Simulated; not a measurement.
# ZnCu₂SiS₄, one structure, two calculations

Cell: a computed structure from the Materials Project (it need not be an observed phase), taken as it stands.

```cif
data_ZnCu2SiS4
_symmetry_space_group_name_H-M 'Pmn2_1'
_symmetry_Int_Tables_number 31
_cell_length_a 7.2850
_cell_length_b 6.3964
_cell_length_c 6.1002
_cell_angle_alpha 90.000
_cell_angle_beta 90.000
_cell_angle_gamma 90.000
loop_
_atom_site_label
_atom_site_type_symbol
_atom_site_symmetry_multiplicity
_atom_site_Wyckoff_symbol
_atom_site_fract_x
_atom_site_fract_y
_atom_site_fract_z
Zn Zn 2 a 0.5000 0.6503 0.3437
Si Si 2 a 0.0000 0.6705 0.3451
Cu Cu 4 b 0.2472 0.1720 0.3337
S9 S 2 a 0.0000 0.3558 0.4613
S10 S 4 b 0.2376 0.8341 0.4631
S12 S 2 a 0.5000 0.3191 0.4942
```

One atom of each set is listed.

First run. Method: Kohn–Sham DFT, PBE, plane waves and PAW, scalar-relativistic, 420 eV cutoff, Γ-centred 4×5×5 k-points, Fermi–Dirac smearing 0.02 eV.

```tsv
site	V_zz (10²¹ V/m²)	η
Zn	1.47	0.61
Si	0.33	0.13
Cu	-1.62	0.84
S9	8.95	0.71
S10	8.53	0.37
S12	10.21	0.43
```

Second run. The same atoms and settings, except that the functional is r2SCAN and the cutoff is 500 eV.

Q: What does the second run give?

A: 

```json
{"site": "Zn", "V_zz": "1.47", "η": "0.61", "change of V_zz": "0.00"}
{"site": "Si", "V_zz": "0.33", "η": "0.12", "change of V_zz": "0.00"}
{"site": "Cu", "V_zz": "-1.76", "η": "0.92", "change of V_zz": "-0.14"}
{"site": "S9", "V_zz": "9.12", "η": "0.69", "change of V_zz": "+0.17"}
{"site": "S10", "V_zz": "8.73", "η": "0.37", "change of V_zz": "+0.20"}
{"site": "S12", "V_zz": "10.32", "η": "0.43", "change of V_zz": "+0.11"}
```

The largest change of V_zz is on S10, from 8.53 to 8.73. In per cent, |V_zz| changes by 0 on Zn, +9 on Cu, +1 to +2 on S (all sites that start above 0.5).

For the second run: With these PAW files V_zz is typically within 2 to 3 % of all-electron values, but misses above 10 % occur on Zn.

Run times: of two timed runs behind this (inputs of 16 atoms), the shorter needed 66 s of wall time and the longer 1.8 min, on one thread of Intel Xeon 6975P-C (Granite Rapids). Launch command: `dft run input.yaml --threads 1 --pin off --max-ram 2560MiB --backend cpu --events-out ev --progress --plain --runs-dir out`. The hosts were shared, and the program was a development build.
